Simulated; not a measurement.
## Energy ranking of MoP₂ structures

Computed with DFT PBE, scalar-relativistic, plane waves, PAW. Settings: cutoff 420 eV, Γ-centred meshes no coarser than 0.19 Å⁻¹ for metals and 0.3 Å⁻¹ for insulators (2π included), Gaussian smearing.

Temperature and zero-point effects are left out. The comparison covers the computed candidates alone. For metals, differences of a few meV/atom aren't resolved. No run is spin-polarised.

```csv
#,started from,space group,atoms,V (Å³/atom),ΔE (meV/atom),gap on mesh (eV)
1,database cell,Cmc2_1 (No. 36),6,14.8,0,0.00
2,Fe2P type,P-62m (No. 189),9,14.2,267,0.00
3,sites of a reported CdBr2 cell,P6_3mc (No. 186),6,15.9,411,0.00
4,fluorite type,Fm-3m (No. 225),3,16.6,701,0.00
5,"sites of a reported YCd2 cell, changed",P6/mmm (No. 191),3,14.0,1001,0.00
6,a random cell,I4/mmm (No. 139),6,16.2,1060,0.00
```

The lowest structure: Space group Cmc2_1 (No. 36), orthorhombic, a = 3.161 Å, b = 11.225 Å, c = 5.007 Å. Mo is coordinated by 7 P at 2.49–2.50 Å; around P on Wyckoff site a (2 atoms of the primitive cell) lie 1 P at 2.17 Å and 4 Mo at 2.49 Å; around P on Wyckoff site a (2 atoms of the primitive cell) lie 1 P at 2.17 Å and 3 Mo at 2.50 Å. Its energy against the elements is -0.55 eV/atom. The zero of energy is the lowest elemental structures computed at the same level; no fitted shifts are applied.

Space group Cmc2_1 (No. 36). a = 3.161 Å, b = 11.225 Å, c = 5.007 Å, α = 90.00°, β = 90.00°, γ = 90.00°
```
atom  site  symmetry       x       y       z
  Mo    4a       m..  0.5000  0.5933  0.4984
   P    4a       m..  0.5000  0.9306  0.3800
   P    4a       m..  0.0000  0.7019  0.1966
```

The second: Space group P-62m (No. 189), hexagonal, a = 6.875 Å, c = 3.129 Å. Mo on Wyckoff site c (2 atoms of the primitive cell) is coordinated by 3 P at 2.50 Å, 6 P at 2.66 Å and 2 Mo at 3.13 Å; Mo on Wyckoff site b (1 atom of the primitive cell) has 9 P at 2.48–2.59 Å and 2 Mo at 3.13 Å; around P on Wyckoff site f (3 atoms of the primitive cell) lie 4 Mo at 2.48–2.50 Å and 6 P at 2.81–2.83 Å (next P at 3.13 Å); P on Wyckoff site g (3 atoms of the primitive cell) has 5 Mo at 2.59–2.66 Å, 6 P at 2.81–2.83 Å and 2 P at 3.13 Å.

Cost: 11 of the runs behind this took 2.9 s to 6.4 min of wall time each (median 60 s), on 1 to 4 threads of various Arm Neoverse and Intel Xeon processors (where recorded). Launch command of the longest: `dft run input.yaml --threads 1 --pin off --max-ram 2560MiB --backend cpu --events-out ev --progress --plain --runs-dir out`. Some hosts were shared, so the times are rough. The program was a development build.
